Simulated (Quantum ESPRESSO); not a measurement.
MnI2: equation of state with PBEsol

The system is MnI2.

```
CELL_PARAMETERS angstrom
4.16000 0.00000 0.00000
-2.08000 3.60267 0.00000
0.00000 0.00000 6.82000
ATOMIC_POSITIONS crystal
I 0.66667 0.33333 0.75000
I 0.33333 0.66667 0.25000
Mn 0.00000 0.00000 0.00000
```

```json
{"Program": "Quantum ESPRESSO 7.5", "Task": "equation of state", "Functional": "PBEsol", "Potentials or basis": "GBRV 1.5 PBEsol", "Cutoff": "612 eV", "Density cutoff": "4898 eV", "k mesh": "7 × 7 × 4", "Occupations": "fermi-dirac, width 0.05 eV", "Spin": "collinear spin, ferromagnetic start", "Starting moments": "[0.0, 0.0, 4.0] μB", "Mixing beta": "0.3", "Most SCF iterations": "120", "SCF threshold": "6e-10 Ry"}
```

| Item | Value |
| --- | --- |
| Equilibrium volume | 31.47 Å³/atom (rough: see the caveat) |
| Bulk modulus at fixed shape and positions | 37 GPa (rough) |

Energy against volume, from the lowest point:
```csv
volume (Å³/atom),energy (meV/atom)
32.026,0.00
32.708,4.16
33.389,11.10
34.071,20.50
34.752,32.08
35.433,45.58
36.115,60.81
```

All runs of the series together: 3.1 min on 2 threads of AMD EPYC 9R45 96-Core Processor (Zen 5), on a shared host.

Caveat: the minimum lies near or beyond the end of the volumes run; the cell was scaled at fixed shape and fractional positions, which overstates the stiffness of a crystal with free parameters, most of all of layers and chains; this functional lacks dispersion, which binds the layers, so the pressure and a relaxed spacing across them are unreliable. Spin-orbit coupling is left out, which matters for the levels of I.
